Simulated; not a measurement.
**BW under changes of volume**

One of the cells (10.376 Å³/atom); the others are scaled copies at fixed shape and fractional positions:

```xyz
4
Lattice="1.5809 -4.2411 0.0000 1.5809 4.2411 0.0000 0.0000 0.0000 3.0951" Properties=species:S:1:pos:R:3 pbc="T T T"
W     1.5809    3.0145    0.7738
W     1.5809   -3.0145    2.3213
B     1.5809    0.5176    0.7738
B     1.5809   -0.5176    2.3213
```

The cell comes from a database or a generator and needn't be the stable form of this composition.

* Program: an electronic-structure code
* Functional: PBEsol
* Potentials or basis: all-electron LAPW, scalar-relativistic
* Cutoff: 251 eV (chosen from the basis error)
* Basis error allowed: 0.002 eV/atom
* k mesh: 9 × 9 × 9
* Occupations: fermi-dirac, width 0.05 eV
* Spin: no spin polarisation

```csv
volume (Å³/atom),energy over the lowest point (meV/atom),pressure (GPa),largest force (eV/Å)
9.754,29.85,20.3,0.209
9.961,?,?,?
10.169,0.00,3.4,0.075
10.376,0.46,-3.9,0.037
10.584,9.83,-10.4,0.042
10.791,27.24,-16.3,0.096
10.999,51.90,-21.6,0.146
```

**Question.** What does the run at 9.961 Å³/atom give?

**Answer.** Energy over the lowest point 9.44 meV/atom; pressure 11.4 GPa; largest force 0.140 eV/Å.

Worked out: A Birch-Murnaghan fit of order 3 (a polynomial in V^(-2/3)) to the other rows has its minimum at 10.26 Å³/atom with B0 = V·E''(V) = 360 GPa and B' = 4.2 at fixed shape and positions, which overstates the stiffness. It gives 9.46 meV/atom at 9.961 Å³/atom, against the run's 9.44, and -dE/dV = 11.4 GPa, against 11.4.

Energies are extrapolated to zero smearing.

Time and hardware: 7 timed runs behind this (PBEsol single point; inputs of 4 atoms) took 41 to 58 s of wall time each (median 50 s), on 2 threads of AMD EPYC 7R43 (Zen 3). Launch command: `dft run input.yaml --threads 2 --pin off --max-ram 6144MiB --backend cpu --events-out ev --progress --plain --runs-dir out`. The hosts were shared, and the program was a development build.
